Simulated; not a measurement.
Geometry optimisation: input, command and trajectory.

```yaml
crystal:
  lattice:
    - [11.7, 0.0, 0.0]
    - [0.0, 11.5, 0.0]
    - [0.0, 0.0, 12.6]
  atoms:
    - { symbol: P, position: [0.5, 0.4661632653, 0.5] }
    - { symbol: F, position: [0.5, 0.6015102041, 0.5] }
    - { symbol: F, position: [0.5, 0.4661632653, 0.6275863093] }
    - { symbol: F, position: [0.5, 0.4661632653, 0.3724136907] }
    - { symbol: F, position: [0.6152102312, 0.3984897959, 0.5] }
    - { symbol: F, position: [0.3847897688, 0.3984897959, 0.5] }
basis:
  ecutwfc: 420
kpoints:
  mp_grid: { grid: [1, 1, 1] }
hamiltonian:
  xc: pbe
  dispersion: d3bj
scf:
  occupations: { method: gaussian, width: 0.01 }
output:
  forces: true
  eigenvalues: true
relax:
  adjacent_minimum: "off"
  f_tol: 0.01
  max_steps: 60
```

```bash
dft run input.yaml --threads 2 --pin off --max-ram 5120MiB --backend cpu --events-out ev --progress --plain --runs-dir out
```

Level of theory: DFT PBE+D3(BJ), scalar-relativistic, plane waves, PAW.

Of 4 frames 4 are shown, positions in Å and forces in eV/Å; the SCF threshold varies from step to step.

```xyz
6
Lattice="11.7000 0.0000 0.0000 0.0000 11.5000 0.0000 0.0000 0.0000 12.6000" Properties=species:S:1:pos:R:3:forces:R:3 pbc="T T T" step=1 free_energy_over_end_meV_per_atom=0.49
P     5.8500    5.3609    6.3000    0.0000   -0.0020    0.0000
F     5.8500    6.9174    6.3000    0.0000    0.1770    0.0000
F     5.8500    5.3609    7.9076    0.0000    0.0000   -0.1750
F     5.8500    5.3609    4.6924    0.0000    0.0000    0.1750
F     7.1980    4.5826    6.3000    0.1520   -0.0880    0.0000
F     4.5020    4.5826    6.3000   -0.1520   -0.0880    0.0000
6
Lattice="11.7000 0.0000 0.0000 0.0000 11.5000 0.0000 0.0000 0.0000 12.6000" Properties=species:S:1:pos:R:3:forces:R:3 pbc="T T T" step=2 free_energy_over_end_meV_per_atom=0.26
P     5.8500    5.3609    6.3000    0.0000   -0.0020    0.0000
F     5.8500    6.9191    6.3000    0.0000    0.1250    0.0000
F     5.8500    5.3609    7.9056    0.0000    0.0000   -0.1300
F     5.8500    5.3609    4.6944    0.0000    0.0000    0.1300
F     7.1995    4.5818    6.3000    0.1070   -0.0620    0.0000
F     4.5005    4.5818    6.3000   -0.1070   -0.0620    0.0000
6
Lattice="11.7000 0.0000 0.0000 0.0000 11.5000 0.0000 0.0000 0.0000 12.6000" Properties=species:S:1:pos:R:3:forces:R:3 pbc="T T T" step=3 free_energy_over_end_meV_per_atom=0.00
P     5.8500    5.3608    6.3000    0.0000    0.0000    0.0000
F     5.8500    6.9234    6.3000    0.0000    0.0050    0.0000
F     5.8500    5.3609    7.8998    0.0000    0.0000    0.0060
F     5.8500    5.3609    4.7002    0.0000    0.0000   -0.0060
F     7.2032    4.5796    6.3000    0.0040   -0.0020    0.0000
F     4.4968    4.5796    6.3000   -0.0040   -0.0020    0.0000
6
Lattice="11.7000 0.0000 0.0000 0.0000 11.5000 0.0000 0.0000 0.0000 12.6000" Properties=species:S:1:pos:R:3:forces:R:3 pbc="T T T" step=4 free_energy_over_end_meV_per_atom=0.00
P     5.8500    5.3608    6.3000    0.0000    0.0000    0.0000
F     5.8500    6.9234    6.3000    0.0000    0.0050    0.0000
F     5.8500    5.3609    7.8998    0.0000    0.0000    0.0060
F     5.8500    5.3609    4.7002    0.0000    0.0000   -0.0060
F     7.2032    4.5796    6.3000    0.0040   -0.0020    0.0000
F     4.4968    4.5796    6.3000   -0.0040   -0.0020    0.0000
```

It took 9.8 s on 2 threads of Intel(R) Xeon(R) Platinum 8488C (Sapphire Rapids) (shared host), peak memory 0.93 GiB.